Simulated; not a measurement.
LiC (Immm) from a database structure, relaxed with r2SCAN, was run in a plane-wave code under altered settings. All numbers are computed, without spin polarisation but where a row says otherwise.

```
CELL_PARAMETERS angstrom
-1.80540 2.41098 2.67887
1.80540 -2.41098 2.67887
1.80540 2.41098 -2.67887
ATOMIC_POSITIONS crystal
Li 0.73875 0.23875 0.50000
Li 0.26125 0.76125 0.50000
C 0.87045 0.00000 0.87045
C 0.12955 0.00000 0.12955
```

The base run's other keys:
```yaml
kpoints:
  mp_grid: { grid: [4, 4, 4] }
hamiltonian:
  xc: hse06
scf:
  occupations: { method: fixed }
  n_extra_bands: 5
```

It takes 11 iterations with 903 plane waves at 420 eV and 18 k points, and leaves a mean stress of -0.58 GPa. The gap over this mesh is 4.726 eV. It ran on 4 threads of Arm Neoverse N1 (shared host).

Outcomes, with energy and stress as changes against the base:

| setting | outcome | ΔF (meV/atom) | Δ mean stress (GPa) | gap on the mesh (eV) | iterations | wall time |
| --- | --- | --- | --- | --- | --- | --- |
| PBE hybrid, exx coeff 0.5, omega 0.3 1/Å | converged | – | -1.5 | 5.313 | 16 | 11 s |
| PBE hybrid, exx coeff 0.75, unscreened | converged | – | -3.4 | 8.976 | 20 | 12 s |
| PBE hybrid, exx coeff 0.15, omega 0.2078 1/Å | converged | – | +0.7 | 4.175 | 10 | 9.1 s |
| scf.exx.max_outer_iter: 1 | refused | – | – | – | – | 0.54 s |
| scf.mixing.beta: 0.05 | converged | 0.0 | 0.0 | 4.726 | 14 | 9.7 s |

A dash marks a value that wasn't obtained or can't be compared. Stress is positive in compression. The base took 9.1 s.

- PBE hybrid, exx coeff 0.5, omega 0.3 1/Å. That is 50 % exact exchange, screened with ω = 0.3 1/Å, against HSE06's 25 % screened at 0.208 1/Å. The mean stress moves by -1.5 GPa (single components by up to 3.7) and the gap on the mesh by +0.587 eV (to 5.313). Totals of different functionals aren't comparable.
- PBE hybrid, exx coeff 0.75, unscreened. That is 75 % exact exchange, at all ranges, against HSE06's 25 % screened at 0.208 1/Å. The mean stress moves by -3.4 GPa (single components by up to 8.2) and the gap on the mesh by +4.249 eV (to 8.976). Totals of different functionals aren't comparable.
- PBE hybrid, exx coeff 0.15, omega 0.2078 1/Å. That is 15 % exact exchange, screened with ω = 0.2078 1/Å, against HSE06's 25 % screened at 0.208 1/Å. The mean stress moves by +0.7 GPa (single components by up to 1.7) and the gap on the mesh by -0.552 eV (to 4.175). Totals of different functionals aren't comparable.
- scf.exx.max_outer_iter: 1. The input is refused before any iteration. Error: invalid value for `scf.exx.max_outer_iter`: an exchange loop that starts behind the semilocal warm-up accepts no state before cycle 2, and this deck runs one: type 2 or more, or drop the key

Within 1 meV an atom, 0.1 GPa and 0.005 eV of the base stay: scf.mixing.beta: 0.05.

The program warns that its thresholds are loose for a hybrid's stress.

The meshes of the hybrids are coarse, so their gaps aren't converged to the digits shown.
